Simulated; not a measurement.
InSe:

```
In Se
1.0
     4.04733    0.00000    0.00000
    -2.02366    3.50509    0.00000
     0.00000    0.00000   18.05206
In Se
4 4
Direct
  0.33333 0.66667 0.07739
  0.33333 0.66667 0.92261
  0.00000 0.00000 0.42261
  0.00000 0.00000 0.57739
  0.33333 0.66667 0.35298
  0.33333 0.66667 0.64702
  0.66667 0.33333 0.14700
  0.66667 0.33333 0.85300
```

Measurements of this composition are mostly on another form, of space group No. 160.

| Property | Result |
| --- | --- |
| Program | unnamed code |
| Task | relaxation of cell and atoms |
| Functional | BLYP |
| Potentials or basis | built-in PAW |
| Cutoff | 420 eV (not typed: the program's choice for these potentials) |
| k mesh | 8 × 8 × 2 |
| Occupations | fermi-dirac, width 0.05 eV |
| Spin | no spin polarisation |

At the start: volume 32.01 Å³/atom.

Question: Where does the relaxation end?

Answer: It ends after 15 steps and the volume is 43.69 Å³/atom (+36.5 %); space group P-6m2 (No. 187, to 0.05 Å).

Step by step:
| step | energy change (eV) | largest force (eV/Å) | volume (Å³) |
| --- | --- | --- | --- |
| 1 | 0.0000 | 0.4426 | 256.09 |
| 2 | -0.2259 | 0.2937 | 289.29 |
| 3 | -0.2858 | 0.1164 | 295.74 |
| 4 | -0.3106 | 0.0106 | 292.08 |
| 5 | -0.3190 | 0.0119 | 295.28 |
| 6 | -0.3295 | 0.0324 | 306.86 |
| 7 | -0.3313 | 0.0131 | 312.93 |
| 8 | -0.3314 | 0.0015 | 313.16 |
| 9 | -0.3416 | 0.0026 | 313.16 |
| 10 | -0.3464 | 0.0200 | 321.05 |
| 11 | -0.3520 | 0.0524 | 334.84 |
| 12 | -0.3537 | 0.0434 | 348.53 |
| 13 | -0.3548 | 0.0070 | 348.30 |
| 14 | -0.3547 | 0.0041 | 349.56 |
| 15 | -0.3595 | 0.0054 | 349.56 |

Final structure:
```cif
data_structure
_symmetry_space_group_name_H-M 'P 1'
_symmetry_Int_Tables_number 1
_cell_length_a 4.2127
_cell_length_b 4.2127
_cell_length_c 22.7441
_cell_angle_alpha 90.000
_cell_angle_beta 90.000
_cell_angle_gamma 120.000
_cell_volume 349.56
loop_
_atom_site_label
_atom_site_type_symbol
_atom_site_fract_x
_atom_site_fract_y
_atom_site_fract_z
_atom_site_occupancy
In1 In 0.33333 0.66667 0.06326 1
In2 In 0.33333 0.66667 0.93674 1
In3 In 0.00000 0.00000 0.43674 1
In4 In 0.00000 0.00000 0.56326 1
Se1 Se 0.33333 0.66667 0.38196 1
Se2 Se 0.33333 0.66667 0.61804 1
Se3 Se 0.66667 0.33333 0.11804 1
Se4 Se 0.66667 0.33333 0.88196 1
```

Caveat: the volume moved by over 15 %; the plane-wave basis is chosen anew once the cell has moved, so the energies of steps on either side of that aren't comparable; this functional lacks dispersion, which binds the layers, so the pressure and a relaxed spacing across them are unreliable, and here the layers came unbound; the PAW data sets come from PBE, with cores solved anew for the run's functional, which leaves a small shift of forces and pressure.

Cost: a run of the BLYP cell relaxation behind this (8 atoms in its input) took 5.1 min (wall time) on 4 threads of Arm Neoverse N1, with a peak memory of 1.1 GiB. Launch command: `dft run input.yaml --threads 4 --pin off --max-ram 11264MiB --backend cpu --events-out ev --progress --plain --runs-dir out`. The host was shared, so the time is rough. The program was a development build.
